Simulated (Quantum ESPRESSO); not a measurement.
# Mo2C (P-3m1) in Quantum ESPRESSO: single point with PBEsol

Aim: the single point of Mo2C with PBEsol.

Program: Quantum ESPRESSO 7.5. These are calculated values, not measurements. Logs are shortened: lines on timing, memory, paths and dates and some standing lists are left out, and cuts for length are marked.

## 1. Starting point

It takes space group P-3m1 (No. 164, trigonal). The conventional cell has a = 3.056 Å, b = 3.056 Å, c = 4.639 Å, α = 90.00°, β = 90.00°, γ = 120.00°. Mo (site symmetry 3m) is surrounded by 3 C at 2.11 Å. C (site symmetry -3m) is surrounded by 6 Mo at 2.11 Å.

The cell comes from a database or a generator and needn't be the stable form of this composition.

## 2. Single point, PBEsol

run.py

```python
import numpy as np
from ase.calculators.espresso import Espresso, EspressoProfile
from ase.io import read

atoms = read('Mo2C.xyz')

input_data = {
    'control': {'calculation': 'scf', 'prefix': 'pwscf', 'outdir': './tmp', 'tprnfor': True, 'tstress': True, 'disk_io': 'nowf'},
    'system': {'ecutwfc': 45.0, 'ecutrho': 360.0, 'nbnd': 24, 'occupations': 'smearing', 'smearing': 'fd', 'degauss': 0.00367493},
    'electrons': {'conv_thr': 6e-10, 'electron_maxstep': 120, 'mixing_beta': 0.5},
}
pseudopotentials = {'C': 'c_pbesol_v1.2.uspp.F.UPF', 'Mo': 'mo_pbesol_v1.uspp.F.UPF'}
profile = EspressoProfile(command='mpirun -n 2 pw.x -nk 2', pseudo_dir='pseudo')
dft = Espresso(profile=profile, input_data=input_data, pseudopotentials=pseudopotentials, kpts=(10, 10, 6), koffset=(0, 0, 0))
atoms.calc = dft

print(f'energy {atoms.get_potential_energy():.8f} eV')
print('forces (eV/A)')
print(np.round(atoms.get_forces(), 6))
print('stress (eV/A^3, Voigt)')
print(np.round(atoms.get_stress(), 8))
print(f'Fermi level {dft.get_fermi_level():.4f} eV')
```

Mo2C.xyz

```xyz
3
Lattice="3.0560497016 0.0000000000 0.0000000000 -1.5280248508 2.6466166768 0.0000000000 0.0000000000 0.0000000000 4.6389568500" Properties=species:S:1:pos:R:3 pbc="T T T"
Mo     1.5280248510      0.8822055588      3.4802918807
Mo    -0.0000000002      1.7644111180      1.1586649693
C      0.0000000000      0.0000000000      2.3194784250
```

Potentials or basis: GBRV 1.5 PBEsol.

Launch:

```
$ OMP_NUM_THREADS=1 python run.py
```

What it wrote:

```text
energy -3948.13854754 eV
forces (eV/A)
[[ 0.        0.       -0.135733]
 [ 0.        0.        0.135733]
 [ 0.       -0.        0.      ]]
stress (eV/A^3, Voigt)
[ 0.04563152  0.04563152  0.03286637 -0.         -0.         -0.        ]
Fermi level 19.9322 eV
```

espresso.pwi:

```text
&CONTROL
   calculation      = 'scf'
   tstress          = .true.
   tprnfor          = .true.
   outdir           = './tmp'
   prefix           = 'pwscf'
   disk_io          = 'nowf'
   pseudo_dir       = 'pseudo'
/
&SYSTEM
   nbnd             = 24
   ecutwfc          = 45.0
   ecutrho          = 360.0
   occupations      = 'smearing'
   degauss          = 0.00367493
   smearing         = 'fd'
   ntyp             = 2
   nat              = 3
   ibrav            = 0
/
&ELECTRONS
   electron_maxstep = 120
   conv_thr         = 6e-10
   mixing_beta      = 0.5
/
&IONS
/
&CELL
/
&FCP
/
&RISM
/
ATOMIC_SPECIES
Mo 95.95 mo_pbesol_v1.uspp.F.UPF
C 12.011 c_pbesol_v1.2.uspp.F.UPF

K_POINTS automatic
10 10 6  0 0 0

CELL_PARAMETERS angstrom
3.05604970160000 0.00000000000000 0.00000000000000
-1.52802485080000 2.64661667680000 0.00000000000000
0.00000000000000 0.00000000000000 4.63895685000000

ATOMIC_POSITIONS angstrom
Mo 1.5280248510 0.8822055588 3.4802918807  
Mo -0.0000000002 1.7644111180 1.1586649693  
C 0.0000000000 0.0000000000 2.3194784250
```

espresso.pwo:

```text
This program is part of the open-source Quantum ESPRESSO suite
     for quantum simulation of materials; please cite
         "P. Giannozzi et al., J. Phys.:Condens. Matter 21 395502 (2009);
         "P. Giannozzi et al., J. Phys.:Condens. Matter 29 465901 (2017);
         "P. Giannozzi et al., J. Chem. Phys. 152 154105 (2020);
     in publications or presentations arising from this work. More details at

Warning: card &CELL ignored
Warning: card &FCP ignored
Warning: card &RISM ignored

     Message from routine setup:
[... 7 lines left out ...]
     --------------------
     sticks:   dense  smooth     PW     G-vecs:    dense   smooth      PW
     Sum         835     421    121                29195    10393    1761

     Using Slab Decomposition

     bravais-lattice index     =            0
     lattice parameter (alat)  =       5.7751  a.u.
     unit-cell volume          =     253.2027 (a.u.)^3
     number of atoms/cell      =            3
     number of atomic types    =            2
     number of electrons       =        32.00
     number of Kohn-Sham states=           24
     kinetic-energy cutoff     =      45.0000  Ry
     charge density cutoff     =     360.0000  Ry
     scf convergence threshold =      6.0E-10
     mixing beta               =       0.5000
     number of iterations used =            8  plain     mixing
     Exchange-correlation= SLA  PW   PSX  PSC
                           (   1   4  10   8   0   0   0)

     celldm(1)=   5.775097  celldm(2)=   0.000000  celldm(3)=   0.000000
     celldm(4)=   0.000000  celldm(5)=   0.000000  celldm(6)=   0.000000

     crystal axes: (cart. coord. in units of alat)
               a(1) = (   1.000000   0.000000   0.000000 )
               a(2) = (  -0.500000   0.866025   0.000000 )
               a(3) = (   0.000000   0.000000   1.517959 )

     reciprocal axes: (cart. coord. in units 2 pi/alat)
               b(1) = (  1.000000  0.577350 -0.000000 )
               b(2) = (  0.000000  1.154701  0.000000 )
               b(3) = (  0.000000 -0.000000  0.658780 )

     PseudoPot. # 1 for Mo read from file:
     mo_pbesol_v1.uspp.F.UPF
     Pseudo is Ultrasoft + core correction, Zval = 14.0
     Generated by new atomic code, or converted to UPF format
     Using radial grid of  889 points,  6 beta functions with:
                l(1) =   0
                l(2) =   0
                l(3) =   1
                l(4) =   1
                l(5) =   2
                l(6) =   2
     Q(r) pseudized with  6 coefficients,  rinner =    1.000   1.000   1.000
                                                       1.000   1.000

     PseudoPot. # 2 for C  read from file:
     c_pbesol_v1.2.uspp.F.UPF
     Pseudo is Ultrasoft + core correction, Zval =  4.0
     Generated by new atomic code, or converted to UPF format
     Using radial grid of  721 points,  4 beta functions with:
                l(1) =   0
                l(2) =   0
                l(3) =   1
                l(4) =   1
     Q(r) pseudized with  8 coefficients,  rinner =    1.100   1.100   1.100

     atomic species   valence    mass     pseudopotential
     Mo               14.00    95.95000     Mo( 1.00)
     C                 4.00    12.01100     C ( 1.00)

     12 Sym. Ops., with inversion, found

   Cartesian axes

     site n.     atom                  positions (alat units)
         1        Mo     tau(   1) = (   0.5000000   0.2886751   1.1388204  )
         2        Mo     tau(   2) = (  -0.0000000   0.5773503   0.3791381  )
         3        C      tau(   3) = (   0.0000000   0.0000000   0.7589793  )

     number of k points=    72  Fermi-Dirac smearing, width (Ry)=  0.0037
                       cart. coord. in units 2pi/alat
        k(    1) = (   0.0000000   0.0000000   0.0000000), wk =   0.0033333
        k(    2) = (   0.0000000   0.0000000   0.1097966), wk =   0.0066667
        k(    3) = (   0.0000000   0.0000000   0.2195932), wk =   0.0066667
        k(    4) = (   0.0000000   0.0000000  -0.3293898), wk =   0.0033333
        k(    5) = (   0.0000000   0.1154701   0.0000000), wk =   0.0200000
        k(    6) = (   0.0000000   0.1154701   0.1097966), wk =   0.0200000
[... 64 lines left out ...]
        k(   71) = (  -0.2000000   0.4618802  -0.1097966), wk =   0.0400000
        k(   72) = (  -0.2000000   0.4618802  -0.2195932), wk =   0.0400000

     Dense  grid:    29195 G-vectors     FFT dimensions: (  36,  36,  54)

     Smooth grid:    10393 G-vectors     FFT dimensions: (  25,  25,  40)

     Initial potential from superposition of free atoms

     starting charge      31.9980, renormalised to      32.0000
     Starting wfcs are   30 randomized atomic wfcs

     Self-consistent Calculation

     iteration #  1     ecut=    45.00 Ry     beta= 0.50
     Davidson diagonalization with overlap
     ethr =  1.00E-02,  avg # of iterations =  2.8

     total energy              =    -289.95440575 Ry
     estimated scf accuracy    <       0.54214268 Ry

     iteration #  2     ecut=    45.00 Ry     beta= 0.50
     Davidson diagonalization with overlap
     ethr =  1.69E-03,  avg # of iterations =  2.0

     total energy              =    -290.09212132 Ry
     estimated scf accuracy    <       0.51146441 Ry

     iteration #  3     ecut=    45.00 Ry     beta= 0.50
     Davidson diagonalization with overlap
     ethr =  1.60E-03,  avg # of iterations =  1.7
[... 36 lines left out ...]
     total energy              =    -290.18285634 Ry
     estimated scf accuracy    <       0.00000001 Ry

     iteration #  9     ecut=    45.00 Ry     beta= 0.50
     Davidson diagonalization with overlap
     ethr =  3.78E-11,  avg # of iterations =  2.0

     total energy              =    -290.18285634 Ry
     estimated scf accuracy    <          6.5E-10 Ry

     iteration # 10     ecut=    45.00 Ry     beta= 0.50
     Davidson diagonalization with overlap
     ethr =  2.04E-12,  avg # of iterations =  2.0

     End of self-consistent calculation

          k = 0.0000 0.0000 0.0000 (  1303 PWs)   bands (ev):

   -41.5532 -41.3872 -16.1374 -15.4185 -15.4185 -15.2697 -15.2697 -15.1170
     6.9179  12.7019  14.9315  14.9315  17.4712  18.6629  18.6980  18.6980
    18.8955  18.8955  20.5031  20.5031  21.9803  26.8485  26.8485  27.6245

          k = 0.0000 0.0000 0.1098 (  1297 PWs)   bands (ev):

   -41.5423 -41.3984 -16.0737 -15.4086 -15.4086 -15.2798 -15.2798 -15.1885
     7.0161  12.6448  14.8478  14.8478  17.4175  18.4176  18.4204  18.4204
    19.2280  19.2280  20.8487  20.8487  22.4497  26.3325  26.3325  26.8900

          k = 0.0000 0.0000 0.2196 (  1291 PWs)   bands (ev):

   -41.5125 -41.4288 -15.8989 -15.3815 -15.3815 -15.3788 -15.3070 -15.3070
     7.2250  12.5013  14.7017  14.7017  17.3279  18.0228  18.0228  18.0737
    20.0417  20.0417  21.2899  21.2899  23.2515  25.3195  25.3195  25.9062
[... 91 lines left out ...]
          k = 0.0000 0.4619 0.2196 (  1291 PWs)   bands (ev):

   -41.4319 -41.3948 -16.0238 -15.9487 -15.5352 -15.5074 -15.3854 -15.3048
     7.9736  12.7498  14.5916  14.9365  15.8743  17.6951  18.7286  20.2921
    20.9533  21.1566  21.5801  21.7966  23.8495  25.6417  27.3311  28.2890

          k = 0.0000 0.4619-0.3294 (  1280 PWs)   bands (ev):

   -41.4163 -41.4104 -16.0389 -15.9925 -15.4815 -15.4399 -15.3875 -15.3625
     7.9027  12.9176  14.5474  15.1429  16.3660  17.6399  18.3208  19.4956
    20.6416  21.1891  21.5404  21.7319  23.6863  26.5000  28.0461  28.9290

          k = 0.0000-0.5774 0.0000 (  1308 PWs)   bands (ev):

   -41.4348 -41.3799 -15.9974 -15.7965 -15.7061 -15.6156 -15.3796 -15.3266
     8.0334  12.9187  14.6340  14.8921  15.1218  17.2781  18.6949  21.1012
    21.9363  22.4561  22.5251  22.7926  23.1343  23.5845  27.1465  28.7279

          k = 0.0000-0.5774 0.1098 (  1302 PWs)   bands (ev):

   -41.4311 -41.3835 -16.0437 -15.8557 -15.6259 -15.5971 -15.3500 -15.3460
     8.0087  12.8812  14.7311  14.7477  15.4469  17.4464  18.6562  20.8721
    21.5079  22.0319  22.1932  22.7165  23.0124  24.6515  27.5116  28.2675

          k = 0.0000-0.5774 0.2196 (  1286 PWs)   bands (ev):

   -41.4211 -41.3934 -16.0875 -15.9704 -15.5470 -15.4834 -15.3977 -15.3259
     7.9619  12.8125  14.5525  15.0069  16.0246  17.8020  18.5869  19.9817
    21.1466  21.4330  22.0597  22.5923  22.7397  25.9233  27.7300  28.3639

          k = 0.0000-0.5774-0.3294 (  1296 PWs)   bands (ev):

   -41.4095 -41.4050 -16.0794 -16.0436 -15.4948 -15.4510 -15.3844 -15.3560
     7.9397  12.7776  14.4945  15.1582  16.3034  18.1162  18.4865  19.5548
    20.6361  21.4759  21.9949  22.5553  22.5777  26.4708  27.5701  28.9931

          k = 0.1000 0.1732 0.0000 (  1280 PWs)   bands (ev):

   -41.5259 -41.3809 -16.0539 -15.5546 -15.5133 -15.3851 -15.2915 -15.1607
     7.3202  13.3920  13.8843  14.9798  17.3010  17.4068  18.3054  18.6204
    19.2892  19.5673  21.2378  21.9456  23.4596  25.9743  26.4320  29.5693

          k = 0.1000 0.1732 0.1098 (  1286 PWs)   bands (ev):

   -41.5163 -41.3907 -16.0113 -15.5321 -15.5108 -15.4131 -15.3044 -15.1924
     7.3753  13.3249  13.9925  14.9182  16.9275  17.7046  18.3162  18.5254
    19.2120  19.8379  21.4211  21.7349  23.9219  25.2016  26.6235  28.7164

          k = 0.1000 0.1732 0.2196 (  1282 PWs)   bands (ev):
[... 263 lines left out ...]
          k =-0.2000 0.4619-0.1098 (  1294 PWs)   bands (ev):

   -41.4313 -41.3834 -15.9544 -15.8261 -15.6879 -15.5609 -15.4694 -15.3288
     8.0284  13.4528  14.3611  14.9399  16.3302  16.7609  17.5987  20.0281
    21.2657  21.5352  22.4286  23.1596  23.5341  25.1713  27.8496  29.4113

          k =-0.2000 0.4619-0.2196 (  1293 PWs)   bands (ev):

   -41.4212 -41.3934 -16.0013 -15.8969 -15.6853 -15.5435 -15.4075 -15.2870
     8.0274  13.5099  14.0980  14.8091  16.9842  17.1923  17.8195  19.0786
    20.7189  21.5975  22.4264  22.6503  23.8418  25.6637  28.2009  29.0659

     the Fermi energy is    19.9322 ev

!    total energy              =    -290.18285634 Ry
     estimated scf accuracy    <          4.9E-11 Ry
     smearing contrib. (-TS)   =      -0.00117537 Ry
     internal energy E=F+TS    =    -290.18168096 Ry

     The total energy is F=E-TS. E is the sum of the following terms:
     one-electron contribution =     -40.33119592 Ry
     hartree contribution      =      39.61185863 Ry
     xc contribution           =     -42.05064705 Ry
     ewald contribution        =    -247.41169663 Ry

     convergence has been achieved in  10 iterations

     Forces acting on atoms (cartesian axes, Ry/au):

     atom    1 type  1   force =     0.00000000    0.00000000   -0.00527918
     atom    2 type  1   force =     0.00000000    0.00000000    0.00527918
     atom    3 type  2   force =     0.00000000   -0.00000000    0.00000000

     Total force =     0.007466     Total SCF correction =     0.000033

     Computing stress (Cartesian axis) and pressure

          total   stress  (Ry/bohr**3)                   (kbar)     P=      -66.29
  -0.00049699   0.00000000   0.00000000          -73.11        0.00        0.00
   0.00000000  -0.00049699   0.00000000            0.00      -73.11        0.00
   0.00000000   0.00000000  -0.00035796            0.00        0.00      -52.66

=------------------------------------------------------------------------------=
   JOB DONE.
=------------------------------------------------------------------------------=
```

Wall time 10 s (2 MPI ranks of Intel Xeon 6975P-C (Granite Rapids), shared host); peak memory 0.24 GiB.

Results:

| Property | Result |
| --- | --- |
| Free energy | -3948.1389 eV |
| Pressure | -6.6 GPa |
| Largest force | 0.136 eV/Å |
| Band gap on the k mesh | none (metal or under the smearing width) |

Forces in eV/Å, atoms in the order of the input:
```
Mo   0.000  0.000 -0.136
Mo   0.000  0.000  0.136
C    0.000  0.000  0.000
```
